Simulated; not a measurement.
A run of the program:

The input input:

```
crystal:
  lattice:
    - [3.88993174, 0.0, 0.0]
    - [0.0, 3.88993174, 0.0]
    - [0.0, 0.0, 3.88993174]
  atoms:
    - { symbol: Pt, position: [0.5, 0.0, 0.5] }
    - { symbol: Pt, position: [0.5, 0.5, 0.0] }
    - { symbol: Pt, position: [0.0, 0.5, 0.5] }
    - { symbol: Al, position: [0.0, 0.0, 0.0] }
hamiltonian:
  xc: b3lyp
  pseudopotentials: { kind: paw }
kpoints:
  mp_grid: { grid: [4, 4, 4] }
scf:
  occupations: { method: fermi_dirac, width: 0.05 }
output:
  forces: true
  stress: true
  eigenvalues: true
```

Hardware: 1 × NVIDIA H100 80GB HBM3 with 2 threads of AMD EPYC 7R13 Processor (Zen 3) (shared host).

Q: How long does it take, and how much memory?

A: Run time: 22 s on 1 × NVIDIA H100 80GB HBM3 with 2 threads of AMD EPYC 7R13 Processor (Zen 3) (shared host), peak memory 1.5 GiB. Counts: scf iterations 17, plane waves 1189, k points 10, bands 35.
